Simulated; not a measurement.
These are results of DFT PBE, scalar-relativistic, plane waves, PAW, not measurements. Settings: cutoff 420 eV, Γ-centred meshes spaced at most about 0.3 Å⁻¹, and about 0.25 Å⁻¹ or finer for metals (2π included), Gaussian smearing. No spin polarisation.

Each guess is relaxed in cell and atoms at zero pressure, on a coarse mesh first where it starts far from rest and then on a converged one. The steps can't lower the symmetry of the start, but it can rise. Energies are static (0 K, no zero-point motion).

Two unrelaxed guesses for HfC:

Guess 1.

```
Hf C
1.0
     1.61458   -2.19968    0.00000
     1.61458    2.19968    0.00000
     0.00000    0.00000    4.41652
Hf C
1 1
Direct
  0.50000 0.50000 0.50000
  0.00000 0.00000 0.00000
```

Guess 2.

```
Hf C
1.0
     3.64321   -3.64321    0.00000
     3.64321    3.64321    0.00000
     0.00000    0.00000    5.15227
Hf C
2 2
Direct
  0.50000 0.50000 0.00000
  0.00000 0.00000 0.00000
  0.75000 0.25000 0.75000
  0.25000 0.75000 0.25000
```

Question: Do they relax into the same structure? If not, which is lower?

Answer: No. Guess 1 ends lower, by 0.41 eV/atom. Guess 1: Cmmm at 15.7 Å³/atom → Cmmm at 13.5 Å³/atom; Guess 2: Cmme at 34.2 Å³/atom → P4/mmm at 19.4 Å³/atom. Counting C atoms around Hf (those within 1.25 times the shortest such distance or 1.15 times the sum of covalent radii), the end of guess 1 and the end of guess 2 both have Hf 4. End of guess 1. Conventional cell: a = 3.335 Å, b = 5.205 Å, c = 3.110 Å. Around Hf lie 4 C at 2.28 Å, 4 C at 3.03 Å and 6 Hf at 3.09–3.11 Å; C has 4 Hf at 2.28 Å. End of guess 2. Conventional cell: a = 3.146 Å, c = 3.918 Å. Hf has 4 C at 2.22 Å and 4 Hf at 3.15 Å; C is surrounded by 4 Hf at 2.22 Å.

Ends held by symmetry can be saddle points. Neither end is the lowest form computed: that has the rock salt type, space group Fm-3m (No. 225), is reached from a cell as deposited in COD and lies 0.92 eV/atom below the better end. Spin–orbit coupling, which can matter for Hf, is left out. Some candidate types were left out of the draw beforehand, so a known form may be missing.
